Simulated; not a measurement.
# CaP2Rh2: energy from the work of forces and stress

```xyz
5
Lattice="-2.0078 2.0078 4.8337 2.0078 -2.0078 4.8337 2.0078 2.0078 -4.8337" Properties=species:S:1:pos:R:3 pbc="T T T"
Ca    0.0000    0.0000    0.0000
P     0.0000    0.0000    5.9506
P     0.0000    0.0000    3.7168
Rh    0.0000    2.0078    2.4169
Rh    2.0078    0.0000    2.4169
```

The calculation used DFT PBEsol, scalar-relativistic, plane waves, PAW.

Settings: cutoff 420 eV, Γ-centred mesh 12×12×12 on the computed 5-atom cell, Gaussian smearing of 0.10 eV; no spin polarisation.

At the start the stress (GPa, compression positive, xx yy zz yz xz xy) is -3.50 -3.50 -2.49 0.00 0.00 0.00 and the forces (eV/Å) are Ca1 (0.00, 0.00, 0.00); P2 (0.00, 0.00, 0.25); P3 (0.00, 0.00, -0.25); Rh4 (0.00, 0.00, 0.00); Rh5 (0.00, 0.00, 0.00). Each variant moves atoms by u and then strains the cell by ε, so an atom ends at (r + u)(1 + ε); shears are tensor components, each standing twice in ε. The starting volume is 77.94 Å³.

Variant 1: strain (xx yy zz yz xz xy, %) -1.75 -1.75 7.25 0.00 0.00 0.00, moves (Å) P2 (0.000, 0.000, -0.158); P3 (0.000, 0.000, 0.158). There the stress is -6.43 -6.43 -13.91 0.00 0.00 0.00 GPa and the forces (eV/Å) are Ca1 (0.00, 0.00, 0.00); P2 (0.00, 0.00, 3.99); P3 (0.00, 0.00, -3.99); Rh4 (0.00, 0.00, 0.00); Rh5 (0.00, 0.00, 0.00).

Variant 2: no strain, moves (Å) Rh5 (0.000, 0.225, 0.000). There the stress is -0.99 0.70 -1.23 -1.65 0.00 0.00 GPa and the forces (eV/Å) are Ca1 (0.00, 0.12, 0.06); P2 (0.00, 1.14, -0.15); P3 (0.00, 0.16, -0.37); Rh4 (0.00, 1.35, -0.04); Rh5 (0.00, -2.77, 0.50).

Variant 3: strain (xx yy zz yz xz xy, %) 3.16 3.16 4.66 0.00 0.00 0.00, moves (Å) P2 (0.000, 0.000, -0.095); P3 (0.000, 0.000, 0.095). There the stress is -16.85 -16.85 -15.42 0.00 0.00 0.00 GPa and the forces (eV/Å) are Ca1 (0.00, 0.00, 0.00); P2 (0.00, 0.00, 2.51); P3 (0.00, 0.00, -2.51); Rh4 (0.00, 0.00, 0.00); Rh5 (0.00, 0.00, 0.00).

Variant 4: strain (xx yy zz yz xz xy, %) -2.08 -2.08 -5.08 0.00 0.00 0.00, moves (Å) P2 (0.000, 0.000, 0.237); P3 (0.000, 0.000, -0.237). There the stress is 34.06 34.06 26.20 0.00 0.00 0.00 GPa and the forces (eV/Å) are Ca1 (0.00, 0.00, 0.00); P2 (0.00, 0.00, -4.42); P3 (0.00, 0.00, 4.42); Rh4 (0.00, 0.00, 0.00); Rh5 (0.00, 0.00, 0.00).

Problem. Estimate each change of free energy from forces and stresses by the trapezoid rule along the path (r + tu)(1 + tε), t from 0 to 1, and compare with the computed change.

Solution. The derivative of the energy along the path is −F·u(1 + tε) for the atoms and −V σ(1 + tε)⁻¹ : ε for the cell, with F, σ and V taken at t (σ positive in compression; 1 eV/Å³ = 160.2 GPa). Averaging t = 0 and t = 1 gives, in meV per atom:
```json
{"variant": "1", "work on atoms": "143.1", "work on cell": "38.6", "sum": "181.8", "computed": "173.5"}
{"variant": "2", "work on atoms": "62.2", "work on cell": "0.0", "sum": "62.2", "computed": "59.6"}
{"variant": "3", "work on atoms": "54.7", "work on cell": "109.6", "sum": "164.3", "computed": "173.9"}
{"variant": "4", "work on atoms": "187.2", "work on cell": "112.8", "sum": "300.0", "computed": "300.1"}
```

The rule is exact for a quadratic energy surface and overshoots a term ct³ by c/2, so the difference between the last two columns measures the net anharmonic part along the path (terms of opposite sign can cancel, and the finite basis adds a little): 0 to 5 % here.

Timing: 5 timed runs behind this (PBEsol single point; inputs of 5 atoms) took 15 s to 2 min of wall time each (median 18 s), on one thread (processor not recorded). The program was a development build.
